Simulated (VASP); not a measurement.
# Self-consistent run: k-point mesh in 6 materials

VASP 6.6.1, self-consistent run with r2SCAN. Wanted: energy within 2 meV/atom; forces within 0.01 eV/Å.

For each material the setting was tightened step by step while the others stayed fixed. A value counts as enough if it and every tighter one keep the quantity within half of the tolerance of the tightest run.

| Material | Energy: mesh (spacing, 1/Å) | Forces: mesh (spacing, 1/Å) |
|---|---|---|
| CaSe (I4mm) | 7 × 7 × 7 (0.26) | 4 × 4 × 4 (0.46) |
| MgS (I4mm) | 7 × 7 × 7 (0.30) | 4 × 4 × 4 (0.52) |
| BaZrO₃ (Pmm2) | 5 × 5 × 6 (0.30) | 5 × 5 × 6 (0.30) |
| NaI (I4mm) | 5 × 5 × 5 (0.34) | 3 × 3 × 3 (0.56) |
| PbTe (I4mm) | 5 × 5 × 5 (0.34) | 8 × 8 × 8 (0.21) |
| SrCl₂ (Imm2) | 3 × 3 × 3 (0.52) | ≤ 2 × 2 × 2 (≥ 0.78) |

A ≤ means that even the loosest run tried was enough; a > means that the value before the tightest run was still off, so the need isn't settled.

The spacing is the largest over the three reciprocal axes, with the factor 2π.

In 4 of the 6 materials the energy asks for a tighter value than the forces, in 1 it is the other way round, and in 1 both need the same.

Wall time of the runs: r2SCAN relaxation (5 runs, 2 to 5 atoms), 24 min to 1.8 h each on 1 to 4 MPI ranks; r2SCAN relaxation with spin-orbit coupling (2 atoms), 2.4 h on 4 MPI ranks. They ran on various AMD EPYC and Intel Xeon processors. The times give a sense of scale, and aren't a controlled comparison. The hosts were shared with other jobs, which can slow a run.
